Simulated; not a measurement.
Crystal: LaNi2P2.

```
CELL_PARAMETERS angstrom
-2.00350 2.00350 4.81600
2.00350 -2.00350 4.81600
2.00350 2.00350 -4.81600
ATOMIC_POSITIONS crystal
La 0.00000 0.00000 0.00000
Ni 0.25000 0.75000 0.50000
Ni 0.75000 0.25000 0.50000
P 0.62400 0.62400 0.00000
P 0.37600 0.37600 0.00000
```

| Item | Value |
| --- | --- |
| Program | unnamed code |
| Task | single point |
| Functional | PBE |
| Potentials or basis | built-in PAW |
| Cutoff | 420 eV (not typed: the program's choice for these potentials) |
| k mesh | 9 × 9 × 9 |
| Occupations | fermi-dirac, width 0.05 eV |
| Spin | collinear spin, ferromagnetic start |
| Starting moments | [0.0, 1.0, 1.0, 0.0, 0.0] μB |

On this cell: pressure -0.6 GPa; largest force 0.671 eV/Å; net moment 0.00 μB per cell; band gap on the k mesh none (metal or under the smearing width).

The same run follows on a disturbed copy (atoms moved at random, drawn with an rms of 0.05 Å):

```
La Ni P
1.0
    -2.00350    2.00350    4.81600
     2.00350   -2.00350    4.81600
     2.00350    2.00350   -4.81600
La Ni P
1 2 2
Direct
  0.00161 0.00434 0.00870
  0.25145 0.73731 0.49549
  0.74880 0.24035 0.49185
  0.62285 0.60708 0.98682
  0.38698 0.38627 0.01893
```

**Question.** What does the disturbed cell give?

**Answer.** The energy (extrapolated to zero smearing) moves by +12.2 meV/atom; pressure -0.5 GPa; largest force 0.998 eV/Å; net moment 0.00 μB per cell; band gap on the k mesh none (metal or under the smearing width).

Forces in eV/Å, atoms in the order of the input:
```
La  -0.302  0.060 -0.049
Ni   0.297 -0.071  0.073
Ni  -0.067  0.144  0.034
P    0.448  0.121  0.831
P   -0.375 -0.254 -0.890
```

Stress tensor (GPa, compression positive):
```
-0.28  0.00  0.03
 0.00 -0.47 -0.01
 0.03 -0.01 -0.74
```

Caveats: the starting moments weren't kept.

Run times: of two timed runs behind this (PBE single point; inputs of 5 atoms), the shorter needed 24 s of wall time and the longer 3.6 min, on 2 threads of Arm Neoverse V2. Launch command: `dft run input.yaml --threads 2 --pin off --max-ram 5120MiB --backend cpu --events-out ev --progress --plain --runs-dir out`. The hosts were shared, so the times are rough. The program was a development build.
